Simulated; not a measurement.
## PdRh: the effect of functional

PdRh:

```
Pd Rh
1.0
     1.38835    0.80156    4.52502
    -1.38835    0.80156    4.52502
     0.00000   -1.60313    4.52502
Pd Rh
1 1
Direct
  0.00000 0.00000 0.00000
  0.50000 0.50000 0.50000
```

The cell comes from a database or a generator and needn't be the stable form of this composition.

The cell isn't the ideal one: volume scaled by 1.02.

Alike in all runs:

```yaml
Program: an electronic-structure code
Task: single point
Potentials_or_basis: all-electron LAPW, scalar-relativistic
Cutoff: 261 eV (chosen from the basis error)
Basis_error_allowed: 0.001 eV/atom
k_mesh: 11 × 11 × 11
Occupations: fermi-dirac, width 0.05 eV
Spin: no spin polarisation
```

```csv
functional,pressure (GPa)
LDA,?
PBEsol,-15.2
r2SCAN,-10.9
```

Question: What does the run with functional LDA give?

Answer: Pressure -20.5 GPa.

Timing: 3 timed runs behind this (inputs of 2 atoms) took 91 s to 1.9 min of wall time each, on one thread of Arm Neoverse N1. The hosts were shared with other jobs. The program was a development build.
